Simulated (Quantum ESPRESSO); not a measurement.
HgS under changes of volume

One of the cells (25.047 Å³/atom); the others are scaled copies at fixed shape and fractional positions:

```
Hg S
1.0
     0.00000    2.92585    2.92585
     2.92585    0.00000    2.92585
     2.92585    2.92585    0.00000
Hg S
1 1
Direct
  0.00000 0.00000 0.00000
  0.75000 0.75000 0.75000
```

Measurements of this composition are mostly on another form, of space group No. 152.

```yaml
Program: Quantum ESPRESSO 7.5
Functional: PBEsol
Potentials_or_basis: GBRV 1.5 PBEsol
Cutoff: 612 eV
Density_cutoff: 4898 eV
k_mesh: 8 × 8 × 8
Occupations: fermi-dirac, width 0.05 eV
Spin: no spin polarisation
```

```tsv
volume (Å³/atom)	energy over the lowest point (meV/atom)	pressure (GPa)
23.544	?	?
24.045	16.70	4.0
24.546	6.70	2.4
25.047	1.30	1.0
25.548	0.00	-0.2
26.049	2.34	-1.3
26.550	7.91	-2.3
```

Task: What does the run at 23.544 Å³/atom give?

Result: Energy over the lowest point 31.87 meV/atom; pressure 5.7 GPa.

Worked out: A Birch-Murnaghan fit of order 3 (a polynomial in V^(-2/3)) to the other rows has its minimum at 25.47 Å³/atom with B0 = V·E''(V) = 60 GPa and B' = 5.0. It gives 31.89 meV/atom at 23.544 Å³/atom, against the run's 31.87, and -dE/dV = 5.8 GPa, against 5.7.

Energies are extrapolated to zero smearing.

Time and hardware: 7 timed runs behind this (PBEsol single point; inputs of 2 atoms) took 12 to 13 s of wall time each (median 13 s), on 2 MPI ranks of Arm Neoverse V1. Launch command: `OMP_NUM_THREADS=1 mpirun -n 2 pw.x -nk 2 -in pw.in > pw.out`. The hosts were shared, so the times are rough.
